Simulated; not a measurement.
A (110) slab of GeAs (I4mm (No. 107)), 5 planes, outer planes GeAs (top) and GeAs (bottom), with 10 atoms (Ge5As5) in a surface cell of A = 15.941 Å², as cut from the bulk:

```yaml
crystal:
  lattice:
    - [4.01066, 0.00000, 0.00000]
    - [0.53662, 3.97460, 0.00000]
    - [0.00000, 0.00000, 25.55774]
  atoms:
    - { symbol: Ge, position: [0.50229, 0.50229, 0.29345] }
    - { symbol: As, position: [0.08371, 0.08371, 0.29345] }
    - { symbol: Ge, position: [0.00229, 0.00229, 0.39673] }
    - { symbol: As, position: [0.58371, 0.58371, 0.39673] }
    - { symbol: Ge, position: [0.50229, 0.50229, 0.50000] }
    - { symbol: As, position: [0.08371, 0.08371, 0.50000] }
    - { symbol: Ge, position: [0.00229, 0.00229, 0.60327] }
    - { symbol: As, position: [0.58371, 0.58371, 0.60327] }
    - { symbol: Ge, position: [0.50229, 0.50229, 0.70655] }
    - { symbol: As, position: [0.08371, 0.08371, 0.70655] }
```

Computed with DFT PBE, scalar-relativistic, plane waves, PAW. Plane waves to 420 eV, a k mesh through Γ of 9×9×1 on the computed 10-atom cell and Gaussian smearing (0.10 eV); no spin polarisation.

Against the same 10 atoms in the bulk, the slab as cut lies 0.902 eV higher and the relaxed slab 0.812 eV higher.

(1) Work out the surface energy before and after relaxation.

(2) What is the ideal work of this cut, per area?

## Answers

(1) The slab has two faces, so γ = (E_slab − N·E_bulk)/(2A), the mean of both. As cut: 0.902/(2 × 15.941) = 0.0283 eV/Å², and 1 eV/Å² = 16.02 J/m², so γ = 0.45 J/m². Relaxed: 0.812/(2 × 15.941) = 0.0255 eV/Å² = 0.41 J/m². Relaxation recovers 10 % of the cost of cutting.

(2) Griffith's ideal work is 2γ: 0.91 J/m² if the new faces stay rigid, 0.82 J/m² if they relax. One thickness was run, 5 planes, so γ can still shift with it.

Wall time of the runs, where recorded: PBE cell relaxation (2 atoms), 28 s on 4 threads of Arm Neoverse V1; PBE single point (2 runs, 2 to 10 atoms), 15 to 71 s each on one thread (processor not recorded); PBE relaxation (10 atoms), 6.1 min on one thread (processor not recorded). Each time covers all that its run computed. Some hosts were shared, so the times are rough. The program was a development build.
